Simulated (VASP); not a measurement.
A run of VASP 6.6.1:

Contents of POSCAR:

```
GaN                                     
1.0
   -3.2177240000     -5.5732640000      5.2440550000
    6.4354500000      0.0000000000      5.2440550000
   -3.2177260000      5.5732640000      5.2440550000
  Ga              N             
    23    23
Direct
     0.6679850233611513    0.3335421122933793    0.9988999941983713
     0.0007279552189304    0.6644862769223221    0.3355317968933336
     0.6663197371335063    0.8339763473948556    0.5005106093606504
     0.0007162903630281    0.1692558020627538    0.8206958854866064
     0.1570718894725839    0.3253028462176924    0.5050836572373585
     0.5011314391638820    0.6679820922669132    0.8328498616615662
     0.8336623288627676    0.9999342924451264    0.1657051657403192
     0.3324805493435217    0.4975458350477920    0.1682404995582640
     0.3337436876560219    0.9980390344954144    0.6655733262500528
     0.1647634097674816    0.8327281873322099    0.9983832516143240
     0.5016832396262257    0.1669588960593540    0.3342338206910365
     0.6675058089703668    0.4996645762708118    0.3357703502329766
     0.4996373671897198    0.3321516769845206    0.6663070581009188
     0.8311685713756107    0.6652517599441183    0.0006069641121450
     0.4990639621528623    0.8321855790215766    0.1670710136648572
     0.8414041886508584    0.1687817963094200    0.5042156521144476
     0.9986394081300953    0.3324529085830271    0.1641275611526916
     0.3321575221161722    0.6639316835130885    0.4999138618622874
     0.6668399414282135    0.9999472424758972    0.8332674525435151
     0.1668647352909952    0.4988963413433386    0.8323261256327966
     0.1680990016834171    0.9982875401408342    0.3317490940128320
     0.9989055109735075    0.8316434171072355    0.6641995218674300
     0.3331142322014187    0.1652890216340333    0.9983762471390076
     0.6309363048950124    0.2917363707001748    0.4618900847811732
     0.4586914366978005    0.1232372974808056    0.7912882912580435
     0.7911352490065418    0.4574417230626837    0.1259801626249109
     0.4577111990066597    0.6235941100953089    0.2924717386200220
     0.7926981675348759    0.9605895201842416    0.6253850772394702
     0.9600211606609795    0.1253769832416068    0.2924423014847115
     0.2875314449060566    0.4546629174960372    0.6236431345153290
     0.6251439261574638    0.7929801129258168    0.9594711912808516
     0.1239697859922807    0.2908746234920376    0.9548499222930742
     0.1263257700874258    0.7914889129995355    0.4578464729784473
     0.9703545236330449    0.6376573602172380    0.8048063544335214
     0.2917073285890592    0.9579554248014688    0.1239430445814438
     0.7883900575647843    0.6380751048134814    0.4412339801630574
     0.6042924261417565    0.4553904229207868    0.8036663722662463
     0.9586305496027158    0.7925652549942570    0.1264535706319655
     0.6249167073353948    0.9605022026063645    0.2903150896227539
     0.1226575705000041    0.4542990366046707    0.2951012366803873
     0.4583650125781242    0.7908368188551930    0.6248216706496553
     0.7952931147131757    0.1273816352324662    0.9542195763124534
     0.2917515543478932    0.6248437009447892    0.9608181979005945
     0.2932597363316483    0.1237256757285040    0.4580914317277136
     0.1258647990388023    0.9592282617529052    0.7896405717249064
     0.4582236545461645    0.2902009329839139    0.1264528051014714
```

File INCAR.step1:

```
PREC = Normal ; ENCUT = 400
EDIFF = 1E-5 ; ISMEAR = 0
SIGMA = 0.01 ; LREAL = Auto
LASPH = T ; NELM = 150
ALGO = Normal ; ISIF = 2
LWAVE = T ; ISPIN = 2
MAGMOM = 0 0 0 0 0 0 0 0 0 0 0 0 0 0 0 0 0 0 0 0 0 0 0 0 0 0 0 0 0 0 0 0 0 0.666667 0 0.666667 0.666667 0 0 0 0 0 0 0 0 0 ; LORBIT = 11
NBANDS = 240 ; AMIX = 0.2
BMIX = 1E-4 ; AMIX_MAG = 0.8
BMIX_MAG = 1E-4 ; ICORELEVEL = 1
GGA = PE ; LUSENCCL = F
```

The input INCAR.step2:

```
PREC = Normal ; ENCUT = 400
EDIFF = 1E-6 ; ISMEAR = 0
SIGMA = 0.01 ; LREAL = Auto
LASPH = T ; NELM = 150
ALGO = Normal ; ISIF = 2
LWAVE = F ; LCHARG = F
ISPIN = 2 ; MAGMOM = 0 0 0 0 0 0 0 0 0 0 0 0 0 0 0 0 0 0 0 0 0 0 0 0 0 0 0 0 0 0 0 0 0 0.666667 0 0.666667 0.666667 0 0 0 0 0 0 0 0 0
LORBIT = 11 ; GGA = PE
LHFCALC = T ; HFSCREEN = 0.2
PRECFOCK = Fast ; NBANDS = 240
AMIX = 0.2 ; BMIX = 1E-4
AMIX_MAG = 0.8 ; BMIX_MAG = 1E-4
ICORELEVEL = 1 ; ISTART = 1
LUSENCCL = F
```

Contents of KPOINTS:

```
Automatic mesh
0
Gamma
  1 1 1
```

Potentials or basis: VASP PAW PBE potentials, release 64 (Ga_d, N).

Run with:

```sh
$ cat potpaw_PBE.64/Ga_d/POTCAR potpaw_PBE.64/N/POTCAR > POTCAR
$ cp INCAR.step1 INCAR
$ mpirun -np 1 vasp_gam > vasp.out
$ cp INCAR.step2 INCAR
$ mpirun -np 1 vasp_gam > vasp.out
```

Hardware: 1 × NVIDIA H100 80GB with 1 thread of AMD EPYC 7R13 Processor (Zen 3) (shared host).

**Question.** Estimate the wall time of this run.

**Answer.** Run time: 42 min on 1 × NVIDIA H100 80GB with 1 thread of AMD EPYC 7R13 Processor (Zen 3), on a shared host, peak memory 1.3 GiB. Counts: scf iterations 26, k points 1.
